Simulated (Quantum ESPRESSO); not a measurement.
## TiPbO3: equation of state with PBE

The system is TiPbO3.

```xyz
5
Lattice="3.8796 0.0000 0.0000 0.0000 3.8796 0.0000 0.0000 0.0000 4.2859" Properties=species:S:1:pos:R:3 pbc="T T T"
Pb    0.0000    0.0000    0.5297
Ti    1.9398    1.9398    2.4966
O     1.9398    1.9398    4.2678
O     1.9398    0.0000    2.1179
O     0.0000    1.9398    2.1179
```

The cell is a database's computed one.

```json
{"Program": "Quantum ESPRESSO 7.5", "Task": "equation of state", "Functional": "PBE", "Potentials or basis": "SSSP 1.3 efficiency PBE", "Cutoff": "748 eV", "Density cutoff": "5987 eV", "k mesh": "7 × 7 × 6", "Occupations": "fermi-dirac, width 0.05 eV", "Spin": "no spin polarisation"}
```

```json
{
  "Equilibrium volume": "13.19 Å³/atom",
  "Bulk modulus at fixed shape and positions": "157 GPa",
  "Pressure derivative of the bulk modulus": "4.4"
}
```

Energy against volume, from the lowest point:
| volume (Å³/atom) | energy (meV/atom) |
| --- | --- |
| 12.127 | 48.70 |
| 12.385 | 26.88 |
| 12.643 | 11.94 |
| 12.901 | 3.18 |
| 13.159 | 0.00 |
| 13.417 | 1.83 |
| 13.675 | 8.17 |

All runs of the series together: 9 min on 1 thread of Intel(R) Xeon(R) Platinum 8488C (Sapphire Rapids) (shared host).

Caveat: the cell was scaled at fixed shape and fractional positions, which overstates the stiffness of a crystal with free parameters, most of all of layers and chains. Spin-orbit coupling is left out, which matters for the levels of Pb.
